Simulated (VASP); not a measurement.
# SiO2 (P3_221) in VASP: a series of runs, part 2 of 2

VASP 6.6.1. Earlier steps stand in the parts before.

## 3. Relaxation of cell and atoms, PBE

This run uses another cell than the first one, of 12.63 Å³/atom, 0.946 times its volume.

The input, INCAR:

```
PREC = Accurate
ENCUT = 600
EDIFF = 1E-6
ISMEAR = 0
SIGMA = 0.02
LREAL = F
LASPH = T
NELM = 100
ALGO = Fast
ISIF = 3
LWAVE = F
LCHARG = F
GGA = PE
IBRION = 2
NSW = 100
EDIFFG = -0.01
```

The input, KPOINTS:

```
Automatic mesh
0
Gamma
  6 6 4
```

The input, POSCAR:

```
SiO2
1.0
    4.9165578074      0.0000000000      0.0000000000
   -2.4582789037      4.2578639604      0.0000000000
    0.0000000000      0.0000000000      5.4316252501
Si O
3 6
Direct
    0.0000000000      0.4687982300      0.3333333300
    0.5312017700      0.5312017700      0.0000000000
    0.4687982300      0.0000000000      0.6666666700
    0.1445383600      0.7314397900      0.5478196000
    0.5869014300      0.8554616400      0.8811529300
    0.2685602100      0.4130985700      0.2144862700
    0.4130985700      0.2685602100      0.7855137300
    0.8554616400      0.5869014300      0.1188470700
    0.7314397900      0.1445383600      0.4521804000
```

Potentials or basis: VASP PAW PBE potentials, release 64 (Si, O).

Command:

```sh
> cat potpaw_PBE.64/Si/POTCAR potpaw_PBE.64/O/POTCAR > POTCAR
> mpirun -np 1 vasp_std > vasp.out
```

OUTCAR:

```text
PREC = Accurate
   ENCUT = 600
   EDIFF = 1E-6
   ISMEAR = 0
   LREAL = F
   LASPH = T
   NELM = 100
   ISIF = 3
   GGA = PE
   IBRION = 2
   NSW = 100
   EDIFFG = -0.01

 ion  position               nearest neighbor table
   1  0.000  0.469  0.333-   6 1.61   9 1.61   8 1.62   4 1.62   2 3.06   2 3.06   3 3.06   3 3.06

   2  0.531  0.531  0.000-   8 1.61   5 1.61   6 1.62   7 1.62   1 3.06   1 3.06   3 3.06   3 3.06

   3  0.469  0.000  0.667-   7 1.61   4 1.61   5 1.62   9 1.62   2 3.06   2 3.06   1 3.06   1 3.06

   4  0.145  0.731  0.548-   3 1.61   1 1.62
   5  0.587  0.855  0.881-   2 1.61   3 1.62
   6  0.269  0.413  0.214-   1 1.61   2 1.62
   7  0.413  0.269  0.786-   3 1.61   2 1.62
   8  0.855  0.587  0.119-   2 1.61   1 1.62
   9  0.731  0.145  0.452-   1 1.61   3 1.62

  LATTYP: Found a hexagonal cell.
 ALAT       =     4.9165578074
 C/A-ratio  =     1.1047617994

[... 1099 lines left out ...]
     29      10.7105      0.00000

[... ionic steps 4 to 23 ...]

--------------------------------------- Ionic step       24  -------------------------------------------

 number of electron      47.9999998 magnetization

------------------------ aborting loop because EDIFF is reached ----------------------------------------
[... 81 lines left out ...]
--------------------------------------- Ionic step       26  -------------------------------------------

 number of electron      47.9999999 magnetization

 Free energy of the ion-electron system (eV)
  ---------------------------------------------------
  ext. energy  EPLUGINS =         0.00000000
  ---------------------------------------------------
  free energy    TOTEN  =       -71.15231808 eV

  energy without entropy =      -71.15231808  energy(sigma->0) =      -71.15231808

 E-fermi :   0.7678     XC(G=0):  -8.8910

 val. band max:        0.6245541205   @ k =   0.3333   0.3333   0.0000
 cond. band min:       6.3075962962   @ k =   0.0000   0.0000   0.0000
 fundamental gap:      5.6830421757
 Fermi energy:         0.7677827675

 k-point     1 :       0.0000    0.0000    0.0000
  band No.  band energies     occupation
      1     -18.6204      2.00000
      2     -17.1809      2.00000
      3     -17.1809      2.00000
      4     -16.5859      2.00000
      5     -16.5469      2.00000
      6     -16.5469      2.00000
[... 793 lines left out ...]
  FREE ENERGIE OF THE ION-ELECTRON SYSTEM (eV)
  ---------------------------------------------------
  free  energy   TOTEN  =       -71.1523180785 eV

  energy  without entropy=      -71.1523180785  energy(sigma->0) =      -71.15231808

 reached required accuracy - stopping structural energy minimisation
```

OSZICAR:

```text
N       E                     dE             d eps       ncg     rms          rms(c)
DAV:   1     0.343973036042E+03    0.34397E+03   -0.27818E+04  1392   0.171E+03
DAV:   2    -0.576847963899E+02   -0.40166E+03   -0.39126E+03  1818   0.357E+02
[... 235 lines left out ...]
       N       E                     dE             d eps       ncg     rms          rms(c)
DAV:   1    -0.711518393697E+02   -0.72648E-04   -0.32857E-01  1412   0.404E+00    0.159E-01
RMM:   2    -0.711523487599E+02   -0.50939E-03   -0.67411E-03  1392   0.571E-01    0.610E-02
RMM:   3    -0.711523299905E+02    0.18769E-04   -0.56877E-04  1392   0.176E-01    0.315E-02
RMM:   4    -0.711523150559E+02    0.14935E-04   -0.13939E-04  1392   0.790E-02    0.676E-03
RMM:   5    -0.711523175044E+02   -0.24485E-05   -0.22310E-05  1514   0.280E-02    0.396E-03
RMM:   6    -0.711523180785E+02   -0.57404E-06   -0.27932E-06   916   0.111E-02
  26 F= -.71152318E+02 E0= -.71152318E+02  d E =-.237503E-03
```

CONTCAR:

```text
SiO2
   1.00000000000000
     5.0232853269397761   -0.0000000000000000    0.0000000000000000
    -2.5116426634698881    4.3502927036054571    0.0000000000000000
    -0.0000000000000000    0.0000000000000000    5.5089407260887757
  Si              O
     3     6
Direct
     0.9999999999999999    0.4765314540283903    0.3333333300000021
     0.5234685459716094    0.5234685459716094    0.0000000000000000
     0.4765314540283906    0.0000000000000000    0.6666666699999979
     0.1592900902779633    0.7445840995869439    0.5382735507751764
     0.5852940093089741    0.8407099097220371    0.8716068807751784
     0.2554159004130555    0.4147059906910258    0.2049402207751813
     0.4147059906910266    0.2554159004130562    0.7950597792248186
     0.8407099097220364    0.5852940093089744    0.1283931192248216
     0.7445840995869439    0.1592900902779626    0.4617264492248236

  0.00000000E+00  0.00000000E+00  0.00000000E+00
  0.00000000E+00  0.00000000E+00  0.00000000E+00
  0.00000000E+00  0.00000000E+00  0.00000000E+00
  0.00000000E+00  0.00000000E+00  0.00000000E+00
  0.00000000E+00  0.00000000E+00  0.00000000E+00
  0.00000000E+00  0.00000000E+00  0.00000000E+00
  0.00000000E+00  0.00000000E+00  0.00000000E+00
  0.00000000E+00  0.00000000E+00  0.00000000E+00
  0.00000000E+00  0.00000000E+00  0.00000000E+00
```

Wall time 9 min (1 thread of Intel Xeon 6975P-C (Granite Rapids), shared host); peak memory 0.31 GiB.

What came out:

```yaml
Free_energy: -71.1523 eV
Relaxed_volume: 13.38 Å³/atom
Relaxed_cell: a = 5.023 Å, b = 5.023 Å, c = 5.509 Å, α = 90.00°, β = 90.00°, γ = 120.00°
Space_group_after_relaxing_to_0.05_Å: P3_221 (No. 154)
Energy_gained_by_relaxing: 7.4 meV/atom
Ionic_steps: 26
Pressure_after_relaxing: 0.0 GPa
Largest_force_after_relaxing: 0.006 eV/Å
Band_gap_on_the_k_mesh: 5.68 eV, indirect (least direct gap 6.02 eV)
```

Forces on the atoms (eV/Å):
```
Si   0.000  0.000  0.000
Si   0.000  0.000  0.000
Si   0.001  0.000  0.000
O    0.004  0.002  0.004
O    0.000 -0.004  0.004
O   -0.003  0.002  0.004
O    0.004 -0.002 -0.004
O   -0.003 -0.002 -0.004
O    0.000  0.004 -0.004
```

Stress tensor (GPa, compression positive):
```
-0.05  0.00  0.00
 0.00 -0.05  0.00
 0.00  0.00  0.02
```

Step by step:
```csv
step,energy change (eV),largest force (eV/Å),pressure (GPa),volume (Å³)
1,0.0000,0.2753,5.45,113.71
2,0.0514,0.4906,-6.65,120.93
3,-0.0527,0.0636,0.01,116.64
4,-0.0527,0.0584,0.15,116.58
5,-0.0538,0.0463,0.13,116.72
6,-0.0557,0.0989,0.08,117.15
7,-0.0545,0.2202,-0.04,118.01
8,-0.0561,0.1375,0.04,117.42
9,-0.0564,0.1210,0.05,117.47
10,-0.0572,0.0734,0.02,117.60
11,-0.0576,0.0746,-0.06,117.88
12,-0.0576,0.0658,-0.04,117.82
13,-0.0578,0.0640,-0.02,117.83
14,-0.0582,0.0615,0.01,117.87
15,-0.0591,0.0558,0.02,117.96
16,-0.0606,0.0448,0.07,118.12
17,-0.0626,0.0251,0.20,118.46
18,-0.0636,0.0349,0.36,119.12
19,-0.0643,0.0390,0.01,119.49
20,-0.0644,0.0518,-0.27,119.80
21,-0.0653,0.0418,-0.23,119.98
22,-0.0659,0.0432,-0.18,120.17
23,-0.0660,0.0874,-0.07,120.56
24,-0.0662,0.0595,-0.10,120.37
25,-0.0658,0.0949,0.13,120.41
26,-0.0664,0.0058,-0.03,120.39
```

Final structure:
```
CELL_PARAMETERS angstrom
5.02329 0.00000 0.00000
-2.51164 4.35029 0.00000
0.00000 0.00000 5.50894
ATOMIC_POSITIONS crystal
Si 0.00000 0.47653 0.33333
Si 0.52347 0.52347 0.00000
Si 0.47653 0.00000 0.66667
O 0.15929 0.74458 0.53827
O 0.58529 0.84071 0.87161
O 0.25542 0.41471 0.20494
O 0.41471 0.25542 0.79506
O 0.84071 0.58529 0.12839
O 0.74458 0.15929 0.46173
```

A k mesh can miss the band edges. A hybrid or GW would open this gap; PBE tends to underestimate it.

## 4. Single point, PBE

This run uses another cell than the first one, of 12.63 Å³/atom, 0.946 times its volume.

The input, INCAR:

```
PREC = Accurate
ENCUT = 520
EDIFF = 1E-7
ISMEAR = 0
SIGMA = 0.1
LREAL = F
LASPH = T
NELM = 100
ALGO = Normal
ISIF = 2
LWAVE = F
LCHARG = T
GGA = PE
LELF = T
LVHAR = T
NBANDS = 34
```

The input, KPOINTS:

```
regular mesh
0
Gamma
  6 6 4
```

POSCAR is that of step 3.

Potentials or basis: VASP PAW PBE potentials, release 64 (Si, O).

Command:

```sh
> cat potpaw_PBE.64/Si/POTCAR potpaw_PBE.64/O/POTCAR > POTCAR
> mpirun -np 1 vasp_std > vasp.out
```

OUTCAR:

```text
PREC = Accurate
   ENCUT = 520
   EDIFF = 1E-7
   ISMEAR = 0
   LREAL = F
   LASPH = T
   NELM = 100
   ISIF = 2
   GGA = PE

 ion  position               nearest neighbor table
   1  0.000  0.469  0.333-   6 1.61   9 1.61   8 1.62   4 1.62   2 3.06   2 3.06   3 3.06   3 3.06

   2  0.531  0.531  0.000-   8 1.61   5 1.61   6 1.62   7 1.62   1 3.06   1 3.06   3 3.06   3 3.06

   3  0.469  0.000  0.667-   7 1.61   4 1.61   5 1.62   9 1.62   2 3.06   2 3.06   1 3.06   1 3.06

   4  0.145  0.731  0.548-   3 1.61   1 1.62
   5  0.587  0.855  0.881-   2 1.61   3 1.62
   6  0.269  0.413  0.214-   1 1.61   2 1.62
   7  0.413  0.269  0.786-   3 1.61   2 1.62
   8  0.855  0.587  0.119-   2 1.61   1 1.62
   9  0.731  0.145  0.452-   1 1.61   3 1.62

  LATTYP: Found a hexagonal cell.
 ALAT       =     4.9165578074
 C/A-ratio  =     1.1047617994

  Lattice vectors:

 A1 = (   4.9165578074,   0.0000000000,   0.0000000000)
 A2 = (  -2.4582789037,   4.2578639604,   0.0000000000)
 A3 = (   0.0000000000,   0.0000000000,   5.4316252501)

Analysis of symmetry for initial positions (statically):
=====================================================================
 Subroutine PRICEL returns:
 Original cell was already a primitive cell.

 Routine SETGRP: Setting up the symmetry group for a
 hexagonal supercell.

 Subroutine GETGRP returns: Found  6 space group operations
 (whereof  2 operations were pure point group operations)
 out of a pool of 24 trial point group operations.

The static configuration has the point symmetry C_2 .
 The point group associated with its full space group is D_3 .

Analysis of symmetry for dynamics (positions and initial velocities):
=====================================================================
 Subroutine PRICEL returns:
 Original cell was already a primitive cell.
[... 146 lines left out ...]
   LORBIT       =      0    0 simple, 1 ext, 2 COOP (PROOUT), +10 PAW based schemes
   GGA     = PE    functional components
   LHFCALC =     F    Hartree Fock is set to
   AEXX    =    0.0000 exact exchange contribution
   IVDW    =     0    specifies the selected vdW correction
   LEPSILON=     F    determine dielectric tensor
   LRPA    =     F    only Hartree local field effects (RPA)
 non-spin polarized calculation
 Gauss-broadening in eV      SIGMA  =   0.10
  energy-cutoff  :      520.00
  volume of cell :      113.71
 maximum number of plane-waves:      3076
 NGX is ok and might be reduce to    40
   NGX = 19   NGY = 19   NGZ = 21

 number of electron      48.0000003 magnetization

 Free energy of the ion-electron system (eV)
  ---------------------------------------------------
  ext. energy  EPLUGINS =         0.00000000
  ---------------------------------------------------
  free energy    TOTEN  =       -71.06196633 eV

  energy without entropy =      -71.06196633  energy(sigma->0) =      -71.06196633

 E-fermi :   1.5303     XC(G=0):  -9.1877

 val. band max:        1.0548979685   @ k =   0.3333   0.3333   0.0000
 cond. band min:       7.0037105397   @ k =   0.0000   0.0000   0.0000
 fundamental gap:      5.9488125712
 Fermi energy:         1.5302573552

 k-point     1 :       0.0000    0.0000    0.0000
  band No.  band energies     occupation
      1     -18.3488      2.00000
      2     -16.8374      2.00000
      3     -16.8374      2.00000
      4     -16.1853      2.00000
      5     -16.1588      2.00000
      6     -16.1588      2.00000
[... 877 lines left out ...]
     33      12.7507      0.00000
     34      12.7527      0.00000

------------------------ aborting loop because EDIFF is reached ----------------------------------------

  FORCE on cell =-STRESS in cart. coord.  units (eV):
  Direction    XX          YY          ZZ          XY          YZ          ZX
  --------------------------------------------------------------------------------------
  -------------------------------------------------------------------------------------
  Total        4.0978880      4.0978880      3.9851078      0.0000000     -0.0000000      0.0000000
  in kB       57.7414838     57.7414838     56.1523484      0.0000000     -0.0000000      0.0000000
  external PRESSURE =      57.2117720 kB  Pullay stress =       0.0000000 kB

 VOLUME and BASIS-vectors are now :
 -----------------------------------------------------------------------------
  energy-cutoff  :      520.00
  volume of cell :      113.71
      direct lattice vectors                 reciprocal lattice vectors
     4.916557807  0.000000000  0.000000000     0.203394334  0.117429773  0.000000000
    -2.458278904  4.257863960  0.000000000     0.000000000  0.234859547  0.000000000
     0.000000000  0.000000000  5.431625250     0.000000000  0.000000000  0.184106958

 POSITION                                       TOTAL-FORCE (eV/Angst)
 -----------------------------------------------------------------------------------
     -1.15244      1.99608      1.81054        -0.018000      0.031176      0.000000
      1.30584      2.26178      0.00000        -0.018000     -0.031176      0.000000
      2.30487      0.00000      3.62108         0.035999     -0.000000     -0.000000
     -1.08745      3.11437      2.97555        -0.240428      0.007895      0.142465
      0.78257      3.64244      4.78609         0.127052      0.204269      0.142465
      0.30488      1.75892      1.16501         0.113377     -0.212165      0.142465
      1.37083      1.14349      4.26662        -0.240428     -0.007895     -0.142465
      2.76316      2.49895      0.64553         0.113377      0.212165     -0.142465
      3.24085      0.61542      2.45607         0.127052     -0.204269     -0.142465
 -----------------------------------------------------------------------------------
    total drift:                               -0.000021     -0.000024      0.000000

  FREE ENERGIE OF THE ION-ELECTRON SYSTEM (eV)
  ---------------------------------------------------
  free  energy   TOTEN  =       -71.0619663297 eV

  energy  without entropy=      -71.0619663297  energy(sigma->0) =      -71.06196633
```

OSZICAR:

```text
N       E                     dE             d eps       ncg     rms          rms(c)
DAV:   1     0.274932550325E+03    0.27493E+03   -0.25238E+04  1632   0.130E+03
DAV:   2    -0.625540262670E+02   -0.33749E+03   -0.32588E+03  2098   0.303E+02
DAV:   3    -0.803624776496E+02   -0.17808E+02   -0.17735E+02  2072   0.730E+01
DAV:   4    -0.805536834262E+02   -0.19121E+00   -0.19102E+00  2032   0.852E+00
DAV:   5    -0.805564400334E+02   -0.27566E-02   -0.27554E-02  2088   0.100E+00    0.255E+01
DAV:   6    -0.710267357358E+02    0.95297E+01   -0.34247E+01  1910   0.313E+01    0.122E+01
DAV:   7    -0.710468992663E+02   -0.20164E-01   -0.10341E+00  2048   0.491E+00    0.440E+00
DAV:   8    -0.710480081608E+02   -0.11089E-02   -0.48871E-02  1980   0.164E+00    0.170E+00
DAV:   9    -0.710603692526E+02   -0.12361E-01   -0.26682E-02  1896   0.113E+00    0.330E-01
DAV:  10    -0.710619617245E+02   -0.15925E-02   -0.29776E-03  1996   0.290E-01    0.960E-02
DAV:  11    -0.710619541953E+02    0.75292E-05   -0.67327E-04  2056   0.155E-01    0.144E-02
DAV:  12    -0.710619637736E+02   -0.95783E-05   -0.21575E-05  1996   0.267E-02    0.136E-02
DAV:  13    -0.710619657417E+02   -0.19681E-05   -0.81711E-06  1984   0.157E-02    0.448E-03
DAV:  14    -0.710619663150E+02   -0.57339E-06   -0.66697E-07  1968   0.442E-03    0.927E-04
DAV:  15    -0.710619663297E+02   -0.14682E-07   -0.27169E-08  1480   0.929E-04
   1 F= -.71061966E+02 E0= -.71061966E+02  d E =-.195234E-12
```

Run time: 37 s. Hardware: 1 thread of Intel Xeon 6975P-C (Granite Rapids), shared host; peak memory 0.26 GiB.

Results:

```
Free energy            : -71.0620 eV
Pressure               : 5.7 GPa
Largest force          : 0.280 eV/Å
Band gap on the k mesh : 5.95 eV, indirect (least direct gap 6.25 eV)
```

Forces in eV/Å, atoms in the order of the input:
```
Si  -0.018  0.031  0.000
Si  -0.018 -0.031  0.000
Si   0.036  0.000  0.000
O   -0.240  0.008  0.142
O    0.127  0.204  0.142
O    0.113 -0.212  0.142
O   -0.240 -0.008 -0.142
O    0.113  0.212 -0.142
O    0.127 -0.204 -0.142
```

Stress tensor (GPa, compression positive):
```
5.77 0.00 0.00
0.00 5.77 0.00
0.00 0.00 5.62
```

## 5. The runs side by side

```tsv
task	cell	cutoff (eV)	smearing	gap on the mesh (eV)	pressure (GPa)	largest force (eV/Å)
single point	P3_221, 13.36 Å³/atom	520	gaussian 0.02 eV	5.68	0.1	0.01
relaxation of cell and atoms	relaxed	600	gaussian 0.02 eV	5.68	0.0	0.01
single point	P3_221, 12.63 Å³/atom	520	gaussian 0.1 eV	5.95	5.7	0.28
```

Alike in all rows: level PBE; potentials or basis VASP PAW PBE potentials, release 64 (Si, O); no spin polarisation; k mesh 6 × 6 × 4.

Absolute energies hang on the potentials; compare differences alone.
